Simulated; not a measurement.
A 6-atom cell of LaOF started from a crystallographic database was relaxed with 4 functionals in a PAW code, cell and atoms free, the symmetry of the start kept (meshes: PBE 6×6×4, r2SCAN 6×6×4, PBEsol 6×6×4, LDA 6×6×4). No spin polarisation and no zero-point or thermal motion.

The LDA result:
```yaml
crystal:
  lattice:
    - [4.00123, 0.00000, 0.00000]
    - [0.00000, 4.00123, 0.00000]
    - [0.00000, 0.00000, 5.71215]
  atoms:
    - { symbol: La, position: [0.00000, 0.50000, 0.71800] }
    - { symbol: La, position: [0.50000, 0.00000, 0.28200] }
    - { symbol: O, position: [0.00000, 0.00000, 0.50000] }
    - { symbol: O, position: [0.50000, 0.50000, 0.50000] }
    - { symbol: F, position: [0.00000, 0.00000, 0.00000] }
    - { symbol: F, position: [0.50000, 0.50000, 0.00000] }
```

The symmetry is P4/nmm (No. 129, tetragonal); a = 4.001 Å, c = 5.712 Å in the conventional setting, 15.24 Å³ an atom. Around La lie 4 O at 2.36 Å and 4 F at 2.57 Å; around O lie 4 La at 2.36 Å; around F lie 4 La at 2.57 Å.

(1) Order the functionals by the relaxed volume, smallest first.
A. PBE
B. LDA
C. r2SCAN
D. PBEsol

(2) What lattice does r2SCAN give?

(3) What lattice does PBE give?

(4) Held at the r2SCAN cell, what mean stress does LDA find, and does its sign point to its own minimum?

Results:

(1) B (15.24 Å³/atom), D (15.72 Å³/atom), C (16.13 Å³/atom), A (16.39 Å³/atom).

(2) a = 4.077 Å, c = 5.825 Å; the volume differs by +5.9 % from LDA's. La is surrounded by 4 O at 2.39 Å and 4 F at 2.63 Å; O is surrounded by 4 La at 2.39 Å; F is surrounded by 4 La at 2.63 Å.

(3) a = 4.095 Å, c = 5.863 Å; the volume differs by +7.5 % from LDA's. Around La lie 4 O at 2.40 Å and 4 F at 2.65 Å; around O lie 4 La at 2.40 Å; around F lie 4 La at 2.65 Å.

(4) Yes. LDA -6.55 GPa, and its relaxed volume is -5.5 % from r2SCAN's. Compression counts positive, so a positive stress asks for a larger cell.

Wall times with 6 atoms in the input: LDA single point, 3.2 s; PBE band structure, 4.9 s; LDA relaxation, 22 s; PBE relaxation, 22 s; PBEsol relaxation, 23 s; r2SCAN relaxation, 30 s. They ran on 2 threads of AMD EPYC 7R13 (Zen 3). Launch command: `dft run input.yaml --threads 2 --pin off --max-ram 29491MiB --backend cpu --events-out ev --progress --plain --runs-dir out`. Each time covers all that its run computed. The hosts were shared, and the program was a development build.
